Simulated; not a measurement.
## TiRu: computed properties

These are results of DFT PBE, scalar-relativistic, plane waves, PAW, not measurements.

Cutoff 420 eV; k points 18×18×18 on the computed 2-atom cell (Γ-centred); Gaussian smearing, width 0.10 eV; no spin polarisation.

The structure is relaxed at this level of theory with its symmetry kept, and needn't be the ground state of this composition.

```
Ti Ru
1.0
     3.08129    0.00000    0.00000
     0.00000    3.08129    0.00000
     0.00000    0.00000    3.08129
Ti Ru
1 1
Direct
  0.50000 0.50000 0.50000
  0.00000 0.00000 0.00000
```

```json
{
 "Space group": "Pm-3m (No. 221)",
 "Volume per atom": "14.63 Å³",
 "Formation energy from the elements' standard states (uncorrected)": "-0.750 eV/atom",
 "Kohn–Sham band gap": "none (metal)",
 "Density of states at the Fermi level": "0.5 states/eV per cell",
 "Orbital (Löwdin) character within 0.5 eV of the Fermi level": "Ti 3d 54 %, Ru 4d 26 %, unprojected 10 %",
 "Bulk modulus": "214 GPa",
 "Its pressure derivative": "4.3",
 "Bader charge by site (e)": "Ti (1 in the cell) 1.33, Ru (1 in the cell) -1.33"
}
```

It was relaxed from a cell as deposited in COD. Löwdin shares on free-atom orbitals overweight diffuse shells.

Wall-clock times with 2 atoms in the input, where recorded: PBE single point, 35 s; PBE cell relaxation, 52 s. They ran on one thread of AMD EPYC (Zen 3). The times give a sense of scale, and aren't a controlled comparison. The hosts were shared, so the times are rough. The program was a development build.
